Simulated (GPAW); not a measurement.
# TePt (P1) in GPAW: single point with PBE

Aim: the single point of TePt with PBE.

Program: GPAW 26.7.0. These are calculated values, not measurements. Logs are shortened: lines on timing, memory, paths and dates and some standing lists are left out, and cuts for length are marked. The log counts tension as positive stress, the text compression.

## (1) The cell of the first run

The typed cell holds 4 atoms: a = 7.043 Å, b = 7.043 Å, c = 7.043 Å, α = 32.68°, β = 32.68°, γ = 32.68°.

## (2) Single point, PBE (atoms moved at random, drawn with an rms of 0.05 Å)

Input file run.py:

```python
from ase.dft.bandgap import bandgap
from ase.io import read, write
from ase.units import GPa
from gpaw import GPAW, PW

atoms = read('POSCAR')

calc = GPAW(mode=PW(600),
            xc='PBE',
            kpts={'size': (8, 8, 8), 'gamma': True},
            occupations={'name': 'fermi-dirac', 'width': 0.05},
            nbands=39,
            convergence={'density': 1e-05, 'energy': 1e-05},
            maxiter=150,
            txt='gpaw.txt')
atoms.calc = calc
energy = atoms.get_potential_energy()
forces = atoms.get_forces()
stress = atoms.get_stress()
calc.write('gs.gpw')
write('result.traj', atoms)
print(f'Energy: {energy:.6f} eV')
print('Forces (eV/A):')
print(forces.round(4))
print('Stress (GPa):', (stress / GPa).round(3))
print('Fermi level:', round(calc.get_fermi_level(), 4), 'eV')
print(f'Gap: {bandgap(calc)[0]:.4f} eV, direct: {bandgap(calc, direct=True)[0]:.4f} eV')
```

Input file POSCAR:

```
TePt
1.0
    1.9815661262      1.1440577364      6.6610334788
   -1.9815661262      1.1440577364      6.6610334788
    0.0000000000     -2.2881154728      6.6610334788
Pt Te
2 2
Direct
    0.1263410000      0.1369850000      0.1219410000
    0.8594590000      0.8866000000      0.8683810000
    0.4056150000      0.3988250000      0.4023400000
    0.5942080000      0.5959580000      0.5999930000
```

Potentials or basis: GPAW PAW data sets (gpaw-data 1.2.1), pw.

Started as:

```sh
$ OMP_NUM_THREADS=1 python run.py
```

gpaw.txt:

```text
__  _  _
 | _ |_)|_||  |
 |__||  | ||/\| - 26.7.0

Input parameters:
  mode=PW(ecut=600.0),
  convergence={'density': 1e-05, 'energy': 1e-05},
  kpts=MonkhorstPack(size=(8, 8, 8), gamma=True),
  maxiter=150,
  nbands=39,
  occupations=Occupations(name='fermi-dirac', width=0.05),
  xc=XC(name='PBE')

Diagonalizing LCAO Hamiltonian
Converting LCAO to pw mode

       Pt

       Te

       Te

       Pt

Atoms  # Å, Bohr magnetons
|   | symbol |         x |         y |         z |    initial magnetic moments |
|---|--------|-----------|-----------|-----------|-----------------------------|
| 0 |     Pt | -0.021092 |  0.022245 |  2.566276 | ( 0.0000,  0.0000,  0.0000) |
| 1 |     Pt | -0.053782 |  0.010636 | 17.414872 | ( 0.0000,  0.0000,  0.0000) |
| 2 |     Te |  0.013455 | -0.000275 |  8.038402 | ( 0.0000,  0.0000,  0.0000) |
| 3 |     Te | -0.003468 | -0.011235 | 11.924309 | ( 0.0000,  0.0000,  0.0000) |

Unit cell  # Å
| periodic |         x |         y |        z |  lengths |    angles |
|----------|-----------|-----------|----------|----------|-----------|
|      yes |  1.981566 |  1.144058 | 6.661033 | 7.043070 | 32.681558 |
|      yes | -1.981566 |  1.144058 | 6.661033 | 7.043070 | 32.681558 |
|      yes |  0.000000 | -2.288115 | 6.661033 | 7.043070 | 32.681558 |

Number of symmetries: 1
Symmetry operations  # r_c * U_cc + t_c -> r_c
|   | kind |            matrix            |
|---|------|------------------------------|
| 0 |  E   |  1, 0, 0,  0, 1, 0,  0, 0, 1 |

BZ-sampling:
  Number of BZ points: 512
  Number of IBZ points: 260

  Monkhorst-Pack size: [8, 8, 8]
  Monkhorst-Pack shift: [0.0625, 0.0625, 0.0625]

K-points  # in reciprocal-cell coordinates
|     |                                coordinates |     weight |
|-----|--------------------------------------------|------------|
|   0 | (  0.00000000,   0.00000000,   0.00000000) | 0.00195312 |
|   1 | (  0.00000000,   0.00000000,   0.12500000) | 0.00390625 |
|   2 | (  0.00000000,   0.00000000,   0.25000000) | 0.00390625 |
|   3 | (  0.00000000,   0.00000000,   0.37500000) | 0.00390625 |
|   4 | (  0.00000000,   0.00000000,   0.50000000) | 0.00195312 |
|   5 | (  0.00000000,   0.12500000,  -0.37500000) | 0.00390625 |
|   6 | (  0.00000000,   0.12500000,  -0.25000000) | 0.00390625 |
|   7 | (  0.00000000,   0.12500000,  -0.12500000) | 0.00390625 |
|   8 | (  0.00000000,   0.12500000,   0.00000000) | 0.00390625 |
|   9 | (  0.00000000,   0.12500000,   0.12500000) | 0.00390625 |
| ... |                                            |            |
| 259 | (  0.50000000,   0.50000000,   0.50000000) | 0.00195312 |

Plane wave coefficients: 3041
Cutoff: 600.0 eV

Spin-components: 1 (collinear spins)
Bands:           39
Projectors:      22
Spin-degeneracy: 2
Datatype:        complex128

Parallelization:
  kpt:    1
  domain: 1
  band:   1

Density:
  Valence electrons: 44.0
  Components: 1
  Grid points: [40 40 40]
  Charge: 0.0  # |e|

Potential:
  Grid points: [40 40 40]

species:
  Pt:
    name:    Platinum
    Z:       78.0
    valence: 16
    core:    62
    charge:  0.0  # [|e|]
    compensation charges:
      type: gauss
      rc: 0.41  # [Å]
      lmax: 2
    cutoffs:
      filter: 2.26  # [Å]
      core: 2.26  # [Å]
    projectors
    | kind |    occ | energy [eV] | rcut [Å] |
    |------|--------|-------------|----------|
    |   6s |  1.000 |      -5.628 |    1.307 |
    |   5p |  6.000 |     -56.051 |    1.371 |
    |   6p |  0.000 |      -0.845 |    1.371 |
    |   5d |  9.000 |      -6.153 |    1.307 |
    |    s |        |      21.583 |    1.307 |
    |    d |        |      21.058 |    1.307 |

    Using partial waves for Pt as LCAO basis

  Te:
    name:    Tellurium
    Z:       52.0
    valence: 6
    core:    46
    charge:  0.0  # [|e|]
    compensation charges:
      type: gauss
      rc: 0.36  # [Å]
      lmax: 2
    cutoffs:
      filter: 2.09  # [Å]
      core: 3.17  # [Å]
    projectors
    | kind |    occ | energy [eV] | rcut [Å] |
    |------|--------|-------------|----------|
    |   5s |  2.000 |     -15.089 |    1.180 |
    |   5p |  4.000 |      -5.955 |    1.196 |
    |    s |        |      12.123 |    1.180 |
    |    p |        |      21.256 |    1.196 |
    |    d |        |       0.000 |    1.238 |

    Using partial waves for Te as LCAO basis

Reference energy: -1370332.092403  # eV

eigensolver:
  PPCG
  Converge bands: occupied
  niter=2

density mixing:
  MSR1-Mixer
  Pratt-step length: 0.05
  Maximum mixing coefficient: 0.75
  Old densities: 10
  SVD Regularization: 0.005
  Good broyden scale: 1.0
  Trust region scale: 1.0
  Backstep threshold: 4.0
  History deletion threshold: 6.0
  Fourier metric: weight=20.0, sigma=0.015

occupation numbers:
  Fermi-Dirac:
    width: 0.0500  # eV

poisson solver:
  ecut: 4800.0  # eV

xc functional:
  name: PBE with 2 nearest neighbor stencil

convergence criteria:
- Maximum integral of absolute [dens]ity change: 1e-05 electrons / valence electron
- Maximum [total energy] change in last 3 cyles: 1e-05 eV / valence electron
- Maximum integral of absolute [eigenst]ate change: 4e-08 eV^2 / valence electron
maximum number of iterations: 150

SCF iterations
|iter     | |      energy | eigst |  dens |
|---------|-|-------------|-------|-------|
|iter:   1| |  -21.068596 | +0.51 |       |
|iter:   2| |  -21.161947 | -1.39 | -1.22 |
|iter:   3| |  -21.312858 | -1.33 | -1.23 |
|iter:   4| |  -20.658252 | -1.82 | -1.29 |
|iter:   5| |  -20.590330 | -2.54 | -1.83 |
|iter:   6| |  -20.578795 | -3.44 | -2.07 |
|iter:   7| |  -20.579090 | -4.30 | -2.69 |
|iter:   8| |  -20.578607 | -4.67 | -2.83 |
|iter:   9| |  -20.578643 | -5.72 | -3.53 |
|iter:  10| |  -20.578649c| -6.44 | -3.93 |
|iter:  11| |  -20.578648c| -7.21 | -4.24 |
|iter:  12| |  -20.578648c| -7.43c| -4.82 |
|iter:  13| |  -20.578648c| -7.87c| -5.24c|

Converged in 13 steps
Energy contributions relative to reference atoms: (reference = -1370332.092403)

Energy contributions:
  Kinetic:           6.439197
  Coulomb:          -8.310454
  Zero:             -0.934129
  External:          0.000000
  Xc:              -17.765050
  Entropy:          -0.016425
  Spinorbit:         0.000000
  ----------------------------
  Free energy:     -20.586861
  Extrapolated:    -20.578648

dipole moment: (-0.821040, 0.345835, -0.060923)  # |e|*Ang

Fermi level: 8.604
Eigenvalues  # (at kpt = [0.000, 0.000, 0.000])
| band index |      eig [eV] | occ [0-2] |
|------------|---------------|-----------|
|          0 |       -44.338 |     2.000 |
|        ... |               |           |
|         11 |         3.663 |     2.000 |
|         12 |         3.682 |     2.000 |
|         13 |         4.172 |     2.000 |
|         14 |         5.435 |     2.000 |
|         15 |         5.511 |     2.000 |
|         16 |         6.385 |     2.000 |
|         17 |         6.453 |     2.000 |
|         18 |         6.765 |     2.000 |
|         19 |         9.372 |     0.000 |
|         20 |         9.387 |     0.000 |
|         21 |         9.518 |     0.000 |
|         22 |        10.033 |     0.000 |
|         23 |        11.479 |     0.000 |
|         24 |        11.494 |     0.000 |
|         25 |        13.199 |     0.000 |
|         26 |        14.543 |     0.000 |
|        ... |               |           |
|         38 |        20.606 |     0.000 |

No gap
No difference between direct/indirect transitions

Forces  # eV/Ang
|        x |        y |        z |
|----------|----------|----------|
|  0.11933 | -0.23351 |  0.48604 |  # Pt   0
|  0.60066 | -0.15089 | -0.62311 |  # Pt   1
| -0.27705 |  0.17090 | -0.55361 |  # Te   2
| -0.44294 |  0.21350 |  0.69065 |  # Te   3

Stress tensor  # eV/Ang^3
|         x |         y |         z |
|-----------|-----------|-----------|
| -0.035762 |  0.000352 | -0.000384 |
|  0.000352 | -0.033918 | -0.001432 |
| -0.000384 | -0.001432 | -0.026397 |

# Writing to gs.gpw (mode='')
```

Run time: 27 min. Hardware: 1 thread of Arm Neoverse V1, shared host; peak memory 0.9 GiB.

What came out:

| Property | Result |
| --- | --- |
| Free energy | -20.5869 eV |
| Pressure | 5.1 GPa |
| Largest force | 0.879 eV/Å |
| Band gap on the k mesh | none (metal or under the smearing width) |

Forces on the atoms (eV/Å):
```
Pt   0.119 -0.234  0.486
Pt   0.601 -0.151 -0.623
Te  -0.277  0.171 -0.554
Te  -0.443  0.214  0.691
```

Caveat: the program warned that so skewed a cell can give wrong results. Spin-orbit coupling is left out, which matters for the levels of Pt, Te.
